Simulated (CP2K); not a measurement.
# RuN: equation of state with PBEsol

Crystal: RuN.

```
Ru N
1.0
     3.22743    0.00000    0.00000
     1.61371    2.79504    0.00000
     1.61371    0.93168    2.63518
Ru N
1 1
Direct
  0.00000 0.00000 0.00000
  0.25000 0.25000 0.25000
```

The cell comes from a database or a generator and needn't be the stable form of this composition.

* Program: CP2K 2026.2
* Task: equation of state
* Functional: PBEsol
* Potentials or basis: POTENTIAL_UZH Ru GTH-PBE-q16, N GTH-PBE-q5; TZVP-MOLOPT-PBE-GTH basis
* Density cutoff: 6123 eV
* k mesh: 10 × 10 × 10
* Occupations: fermi-dirac, width 0.1 eV
* Spin: no spin polarisation
* SCF solver: diagonalisation with k points
* Quickstep method: GPW
* EPS_DEFAULT: 1.0E-9
* EPS_SCF: 1.0E-6
* MAX_SCF: 100
* SCF_GUESS: ATOMIC
* k points reduced by the point group: yes
* Mesh centred on Gamma: yes
* CHOLESKY: OFF
* EPS_EIGVAL: 1.0E-7
* MIXING METHOD: BROYDEN_MIXING
* MIXING ALPHA: 0.4
* NBUFFER: 8
* NGRIDS: 5
* Basis sets: Ru TZVP-MOLOPT-PBE-GTH-q16, N TZVP-MOLOPT-PBE-GTH-q5
* Potentials: Ru GTH-PBE-q16 of POTENTIAL_UZH, N GTH-PBE-q5 of POTENTIAL_UZH
* ADDED_MOS: [13]
* REL_CUTOFF (Ry): 60 Ry
* MIXING BETA (1/bohr): 1.5 1/bohr
* CUTOFF of the grids: 450 Ry

```yaml
Equilibrium_volume: 11.55 Å³/atom
Bulk_modulus: 287 GPa
Pressure_derivative_of_the_bulk_modulus: 4.6
```

Energy against volume, from the lowest point:
```
volume (Å³/atom)  energy (meV/atom)
          11.173              10.66
          11.410               0.64
          11.648               0.00
          11.886               7.72
          12.123              22.89
          12.361              44.69
          12.599              72.38
```

All runs of the series together: 10 min on 1 thread of Intel(R) Xeon(R) Platinum 8259CL CPU @ 2.50GHz (Skylake/Cascade Lake), with other jobs on the host.

Caveat: the potentials were made for another functional, which shifts forces and pressure; the basis of atomic orbitals isn't converged, which shifts pressures, moduli and gaps.
